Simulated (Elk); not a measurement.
An Elk run on ErTe with settings drawn from a wide range, so not all are converged; totals and levels move with the basis, and no second program has checked them. Computed with DFT, AM05, all-electron APW+lo, Dirac cores, scalar-relativistic bands (Elk 11.2.3 with local patches). Elk's input is in atomic units.

Command: `OMP_NUM_THREADS=1 elk`

```
tasks
  0
  110
  115
  15
  10
  21

xctype
  30

rgkmax
  5.5

gmaxvr
  16

lmaxapw
  10

lmaxo
  6

lmaxi
  2

nrmtscf
  1.5

nempty
  6

epspot
  1e-07

epsengy
  1e-05

maxscl
  60

swidth
  0.002

stype
  0

lradstp
  2

mixtype
  3

hmaxvr
  6

reducebf
  0.5

spinpol
  .true.

tforce
  .false.

lorbcnd
  .true.

sppath
  './'

avec
  0.00000000000 5.80409108593 5.80409108593
  5.80409108593 0.00000000000 5.80409108593
  5.80409108593 5.80409108593 0.00000000000

atoms
  2
  'Er.in'
  1
  0.000000000000 0.000000000000 0.000000000000   0.000 0.000 -1.000
  'Te.in'
  1
  0.500000000000 0.500000000000 0.500000000000   0.000 0.000 0.000

ngridk
  8 8 8

wplot
  120 100 1
  -0.55 0.3

plot1d
  8 30
  0.0000000000 0.0000000000 0.0000000000
  0.5000000000 0.0000000000 0.5000000000
  0.6250000000 0.2500000000 0.6250000000
  0.3750000000 0.3750000000 0.7500000000
  0.0000000000 0.0000000000 0.0000000000
  0.5000000000 0.5000000000 0.5000000000
  0.5000000000 0.2500000000 0.7500000000
  0.5000000000 0.0000000000 0.5000000000
```

Muffin-tin radii in the species files: Er 2.60, Te 2.41 bohr.

The geometry is COD entry 9008630, unchecked; take it as a test cell. The listed cell was then made from it by scaling, straining or moving an atom.

**Question.** What does the run give?

**Answer.** It refused before any iteration.
```
Error(init0): requested spin-polarised run with spin-unpolarised
 exchange-correlation functional
```

The Elk run behind this (2 atoms in its input) lasted 0.06 s of wall time on one thread (processor not recorded).
